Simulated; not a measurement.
**BaAlGe: what symmetry allows forces and stress to be**

```yaml
crystal:
  lattice:
    - [4.38448, 0.00000, 0.00000]
    - [-2.19224, 3.79707, 0.00000]
    - [0.00000, 0.00000, 5.73653]
  atoms:
    - { symbol: Ba, position: [0.00000, 0.00000, 0.02816] }
    - { symbol: Al, position: [0.66667, 0.33333, 0.43267] }
    - { symbol: Ge, position: [0.33333, 0.66667, 0.53917] }
```

Method: DFT PBEsol, scalar-relativistic, plane waves, PAW.

Cutoff 420 eV; k points 12×12×8 on the computed 3-atom cell (Γ-centred); Gaussian smearing, width 0.10 eV; no spin polarisation.

This distorted cell has space group P3m1, with 6 operations.

Problem. Without a calculation: in which directions can each atom feel a force?

Solution. A force must be left unchanged by every operation that keeps its atom in place, so it lies in the space that those operations leave fixed. Atoms that the group maps onto each other feel forces of one size.
```tsv
atom	site symmetry	operations at the site	equivalent to atom	allowed force (Cartesian)
Ba1	3m.	6	1	along (0.00, 0.00, 1.00)
Al2	3m.	6	2	along (0.00, 0.00, 1.00)
Ge3	3m.	6	3	along (0.00, 0.00, 1.00)
```

That leaves 3 independent force components of 9, tied by 1 condition that the forces sum to zero, so 2 remain. A relaxation in this cell that keeps the symmetry moves the atoms in these directions alone.

Problem. And the stress tensor?

Solution. It must be invariant under the point group, which leaves 2 independent components: yz, xz, xy vanish; xx = yy.

Problem. Do the computed values obey this?

Solution. Yes. Forces (eV/Å):
```
Ba1  0.000  0.000 -0.564
Al2  0.000  0.000  0.775
Ge3  0.000  0.000 -0.211
```

Stress (GPa, compression positive, xx yy zz yz xz xy): -2.51 -2.51 -6.18 0.00 0.00 0.00. The program imposes the same operations on density, forces and stress, so this confirms the analysis and is no independent test of the calculation.

Cost: the PBEsol single point behind this (3 atoms in its input) took 22 s (wall time) on one thread (processor not recorded). The command was `dft run input.yaml --threads 1 --pin off --max-ram 1331MiB --backend cpu --events-out ev --progress --plain --runs-dir out`. The program was a development build.
